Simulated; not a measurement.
Crystal: NaBi.

```xyz
2
Lattice="3.4052 0.0000 0.0000 0.0000 3.4052 0.0000 0.0000 0.0000 4.8671" Properties=species:S:1:pos:R:3 pbc="T T T"
Bi    0.0000    0.0000    0.0000
Na    1.7026    1.7026    2.4336
```

The cell is a database's computed one.

Program: an electronic-structure code. Alike in all runs: cell as given. Hardware: 1 thread of Arm Neoverse V1, on a shared host.

Order these runs on this cell by their wall time, lowest first.
A. task band structure; level LDA; potentials or basis all-electron LAPW, relativistic spinors; spin SOC, no magnetisation; k mesh 6 × 6 × 5; cutoff (eV) 163; smearing fermi-dirac 0.05 eV; basis error allowed 0.001 eV/atom
B. task single point; level PBE; potentials or basis all-electron LAPW, scalar-relativistic; spin off; k mesh 8 × 8 × 6; cutoff (eV) 163; smearing gaussian 0.023 eV; basis error allowed 0.001 eV/atom
C. task single point; level PBE; potentials or basis all-electron LAPW, scalar-relativistic; spin off; k mesh 6 × 6 × 4; cutoff (eV) 150; smearing fermi-dirac 0.02 eV; basis error allowed 0.002 eV/atom

C (7.2 s), B (16 s), A (120 s).

Caveats: the k mesh is thin for a metal, which can move the energy by tens of meV per atom (some runs).
